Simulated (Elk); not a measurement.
An Elk run on TbP with settings drawn from a wide range, so not all are converged; totals and levels move with the basis, and no second program has checked them. The calculation used Elk 11.2.3 with local patches, DFT, Wu-Cohen GGA, all-electron APW+lo, Dirac cores, scalar-relativistic bands. Elk's input is in atomic units.

Command: `OMP_NUM_THREADS=1 elk`

```
tasks
  0
  110
  115
  15

xctype
  26

rgkmax
  7.5

gmaxvr
  10

lmaxapw
  9

lmaxo
  6

lmaxi
  4

nrmtscf
  2.5

nempty
  4

epspot
  1e-05

epsengy
  1e-05

maxscl
  60

swidth
  0.004

stype
  3

lradstp
  4

mixtype
  3

hmaxvr
  4

reducebf
  0.5

spinpol
  .true.

tforce
  .false.

lorbcnd
  .true.

spincore
  .true.

sppath
  './'

avec
  0.00000000000 5.37438109844 5.37438109844
  5.37438109844 0.00000000000 5.37438109844
  5.37438109844 5.37438109844 0.00000000000

atoms
  2
  'Tb.in'
  1
  0.000000000000 0.000000000000 0.000000000000   0.000 0.000 -0.500
  'P.in'
  1
  0.500000000000 0.500000000000 0.500000000000   0.000 0.000 0.000

ngridk
  7 7 7
```

Muffin-tin radii in the species files: Tb 2.35, P 1.85 bohr.

The cell comes from COD entry 9008736, which wasn't checked; take it as a given geometry.

Question: What does the run give?

Answer: It refused before any iteration.
```
Error(init0): requested spin-polarised run with spin-unpolarised
 exchange-correlation functional
```

Run time: the Elk run behind this (2 atoms in its input) lasted 0.02 s of wall time on one thread (processor not recorded).
